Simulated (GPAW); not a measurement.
PtS:

```
Pt S
1.0
     3.49446    0.00000    0.00000
     0.00000    3.49446    0.00000
     0.00000    0.00000    6.11629
Pt S
2 2
Cartesian
  0.0000 1.7472 0.0000
  1.7472 0.0000 3.0581
  0.0000 0.0000 1.5291
  0.0000 0.0000 4.5872
```

The cell comes from a database or a generator and needn't be the stable form of this composition.

Base run:

| Property | Result |
| --- | --- |
| Program | GPAW 26.7.0 |
| Functional | LDA |
| Potentials or basis | the program's PAW data sets (release 1.2.1) made for this functional |
| Cutoff | 450 eV |
| Basis | pw |
| k mesh | 6 × 6 × 4 |
| Occupations | fermi-dirac, width 0.05 eV |
| Spin | no spin polarisation |

Its results: band gap on the k mesh 0.30 eV, direct; pressure -6.7 GPa.

Task: The run is repeated on the same cell with these changes: functional from LDA to PBE; potentials or basis from the program's PAW data sets (release 1.2.1) made for this functional to GPAW PAW data sets (gpaw-data 1.2.1). What comes out?

Result: Band gap on the k mesh 0.38 eV, direct; pressure 2.7 GPa.

Caveats: the cutoff is short for stress and forces, so pressures can be off by a GPa or more; spin-orbit coupling is left out, which moves the levels of the heavy elements.

A k mesh can miss the band edges.

Wall time of the runs with 4 atoms in the input: PBE single point, 43 s on one thread of AMD EPYC 7R43 (Zen 3); LDA single point, 49 s on one thread of Arm Neoverse V2. Each time covers all that its run computed. The hosts were shared with other jobs.
